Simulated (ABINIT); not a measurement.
The system is Cu3N.

```
Cu N
1.0
     3.80700    0.00000    0.00000
     0.00000    3.80700    0.00000
     0.00000    0.00000    3.80700
Cu N
3 1
Direct
  0.00000 0.00000 0.50000
  0.00000 0.50000 0.00000
  0.50000 0.00000 0.00000
  0.00000 0.00000 0.00000
```

Base run:

```yaml
Program: ABINIT 10.8.3 (patched build)
Functional: LDA
Potentials_or_basis: PseudoDojo NC SR LDA v0.4.1 standard
Cutoff: 1034 eV
k_mesh: 5 × 5 × 5
Occupations: fermi-dirac, width 0.05 eV
Spin: no spin polarisation
```

Its results: band gap on the k mesh 1.40 eV, indirect (least direct gap 1.79 eV).

Task: The run is repeated on the same cell with these changes: functional from LDA to PBE; potentials or basis from PseudoDojo NC SR LDA v0.4.1 standard to PseudoDojo NC SR PBE v0.4.1 standard; cutoff from 1034 eV to 1143 eV. What comes out?

Result: Band gap on the k mesh 1.34 eV, indirect (least direct gap 1.77 eV).

Caveats: an odd mesh through Γ misses points on the zone boundary, where band edges often lie.

Wall-clock times with 4 atoms in the input: LDA single point, 44 s; PBE single point, 60 s. They ran on one thread of Intel Xeon 6975P-C (Granite Rapids). Launch command: `abinit run.abi > log 2>&1`. The times give a sense of scale, and aren't a controlled comparison. The hosts were shared, so the times are rough.
